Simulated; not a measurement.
Crystal: LiTiO2.

```
Ti O Li
1.0
     1.45822    0.84190    5.01179
    -1.45822    0.84190    5.01179
     0.00000   -1.68380    5.01179
Ti O Li
1 2 1
Cartesian
  0.0000 0.0000 0.0000
  0.0000 0.0000 11.2162
  0.0000 0.0000 3.8191
  0.0000 0.0000 7.5177
```

The cell comes from a database or a generator and needn't be the stable form of this composition.

| Property | Result |
| --- | --- |
| Program | unnamed code |
| Task | single point |
| Functional | PBE |
| Potentials or basis | built-in PAW |
| Cutoff | 420 eV (not typed: the program's choice for these potentials) |
| k mesh | 11 × 11 × 11 |
| Occupations | fermi-dirac, width 0.05 eV |
| Spin | no spin polarisation |

On this cell: pressure -1.1 GPa; largest force 0.085 eV/Å; band gap on the k mesh none (metal or under the smearing width).

The same run follows on a disturbed copy (atoms moved at random, drawn with an rms of 0.05 Å):

```
CELL_PARAMETERS angstrom
1.45822 0.84190 5.01179
-1.45822 0.84190 5.01179
0.00000 -1.68380 5.01179
ATOMIC_POSITIONS crystal
Ti 0.99627 0.98321 0.01679
O 0.74885 0.76390 0.72337
O 0.25905 0.26109 0.24184
Li 0.48999 0.50443 0.50875
```

Problem. What changes?

Solution. The energy (extrapolated to zero smearing) moves by +13.0 meV/atom; pressure 0.2 GPa; largest force 1.048 eV/Å; band gap on the k mesh none (metal or under the smearing width).

Forces on the atoms (eV/Å):
```
Ti  -0.300  0.896  0.454
O    0.169 -0.562 -0.080
O    0.114 -0.373 -0.225
Li   0.017  0.039 -0.149
```

Stress tensor (GPa, compression positive):
```
-0.07  0.09  0.14
 0.09  0.80 -0.93
 0.14 -0.93 -0.04
```

Caveats: an odd number of electrons without spin polarisation forces a metal; a magnetic or distorted state may lie lower; semilocal functionals often make such compounds metallic where correlation or magnetic order opens a gap, which also shifts bond lengths.

Of two timed runs behind this (PBE single point; inputs of 4 atoms), the shorter took 4.9 s of wall time and the longer 19 s, on 2 threads of Intel Xeon at 2.7 GHz. Launch command: `dft run input.yaml --threads 2 --pin off --max-ram 5120MiB --backend cpu --events-out ev --progress --plain --runs-dir out`. The hosts were shared, and the program was a development build.
